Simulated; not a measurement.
## SnS$_{2}$: iterations to self-consistency

Level of theory: DFT PBE, scalar-relativistic, plane waves, PAW.

```
Sn S
1.0
     3.67585    0.00000    0.00000
    -1.83792    3.18338    0.00000
     0.00000    0.00000   12.33895
Sn S
2 4
Direct
  0.33333 0.66667 0.62501
  0.66667 0.33333 0.12501
  0.66667 0.33333 0.74340
  0.33333 0.66667 0.24340
  0.00000 0.00000 0.00659
  0.00000 0.00000 0.50659
```

| Item | Value |
| --- | --- |
| plane-wave cutoff | 420 eV |
| Γ-centred k-mesh | 12×12×4 |
| occupation rule | Gaussian smearing, 0.02 eV |
| spin treatment | unpolarised |

Each run starts from superposed atomic densities and uses Broyden mixing with its automatic preconditioner, at most 120 iterations and the default threshold on the density residual; only the length of the Broyden history differs.

```
length of the Broyden history iterations converged density residual (eV) at iterations 1, 3, 5
                            1          12        yes                            3.5 0.058 0.00079
                            2          10        yes                            3.5 0.058 0.00051
                            3           9        yes                            3.5 0.058 0.00023
                            8           9        yes                            3.5 0.058 0.00023
```

This form isn't the usual stable structure of the compound.

Cost: 4 runs of about 3.1 core-minutes in all, on Intel Xeon Processor @ 2.50GHz (Skylake/Cascade Lake) (shared hosts).